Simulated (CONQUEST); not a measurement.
AlP under changes of volume

One of the cells (20.246 Å³/atom); the others are scaled copies at fixed shape and fractional positions:

```
P Al
1.0
     3.85444    0.00000    0.00000
     0.00000    3.85444    0.00000
     0.00000    0.00000    5.45100
P Al
2 2
Direct
  0.00000 0.50000 0.25000
  0.50000 0.00000 0.75000
  0.00000 0.00000 0.00000
  0.50000 0.50000 0.50000
```

| Property | Result |
| --- | --- |
| Program | CONQUEST 1.3 |
| Functional | PBEsol |
| Potentials or basis | PseudoDojo NC PBEsol, DZP, grid of 36 × 36 × 60 points |
| k mesh | 7 × 7 × 5 |
| Occupations | fermi-dirac, width 0.05 eV |
| Spin | no spin polarisation |

```tsv
volume (Å³/atom)	energy over the lowest point (meV/atom)	pressure (GPa)	gap on the mesh (eV)
19.031	41.20	8.5	1.24
19.436	22.75	6.1	1.29
19.841	10.04	4.0	1.33
20.246	2.49	1.9	1.37
20.651	0.00	0.1	1.40
21.056	?	?	?
21.461	7.45	-3.0	1.47
```

What does the run at 21.056 Å³/atom give?

Energy over the lowest point 1.81 meV/atom; pressure -1.5 GPa; gap on the mesh 1.44 eV.

Worked out: A Birch-Murnaghan fit of order 3 (a polynomial in V^(-2/3)) to the other rows has its minimum at 20.69 Å³/atom with B0 = V·E''(V) = 88 GPa and B' = 3.6. It gives 1.70 meV/atom at 21.056 Å³/atom, against the run's 1.81, and -dE/dV = -1.5 GPa, against -1.5. A straight line through the other rows of the gap, of slope 1.89 eV per unit of ln V, gives 1.44 eV, against the run's 1.44.

Energies are extrapolated to zero smearing.

Caveats: an odd mesh through Γ misses points on the zone boundary, where band edges often lie; the basis of atomic orbitals isn't converged, which shifts pressures, moduli and gaps; the run breaks the cell's symmetry a little (some runs).

Run times: 7 timed runs behind this (PBEsol equation of state) took 45 to 58 s of wall time each (median 51 s), on one thread of Intel Xeon Platinum 8375C (Ice Lake). Launch command: `OMP_NUM_THREADS=1 Conquest`. The hosts were shared, so the times are rough.
